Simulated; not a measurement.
MgPd: levels with and without spin–orbit coupling

```
CELL_PARAMETERS angstrom
3.16000 0.00000 0.00000
0.00000 3.16000 0.00000
0.00000 0.00000 3.16000
ATOMIC_POSITIONS crystal
Mg 0.00000 0.00000 0.00000
Pd 0.50000 0.50000 0.50000
```

Atoms are numbered in the order listed.

The cell is COD entry 1538006, as deposited and not checked against the literature; nothing was relaxed.

Spin polarisation is left out, and whether a magnetic state lies lower isn't shown here.

Levels of theory: DFT, PBE, all-electron LAPW, scalar-relativistic; DFT, PBE, all-electron LAPW, Dirac equation with spin-orbit coupling.

Sampling and basis: a Γ-centred 12×12×12 k mesh, Fermi–Dirac smearing of 0.03 eV, basis error target 1 meV/atom, no spin polarisation.

Levels between -4 and 3 eV, each run counted from its own valence-band top where it has a gap, else its Fermi level. Scalar levels are listed once for both spins; with the coupling every spinor state is counted. Levels near the edges of the range can cross them.

Q: At Γ (0.000, 0.000, 0.000) the scalar-relativistic levels are -2.05 (×3). What are they with spin–orbit coupling?

A: -2.14 (×4), -1.86 (×2).

Q: At M (0.500, 0.500, 0.000) the scalar-relativistic levels are -3.70, -2.70 (×2), -1.35, -0.24 (×2), 2.68. What are they with spin–orbit coupling?

A: -3.74 (×2), -2.76 (×2), -2.62 (×2), -1.34 (×2), -0.34 (×2), -0.15 (×2), 2.68 (×2).

Of two timed runs behind this (inputs of 2 atoms), the shorter needed 14 s of wall time and the longer 2.3 min, on one thread of Arm Neoverse V1 (where recorded). Launch command of the longer: `dft run input.yaml --threads 1 --pin off --max-ram 2048MiB --backend cpu --events-out ev --progress --plain --runs-dir out`. Some hosts were shared, so the times are rough. The program was a development build.
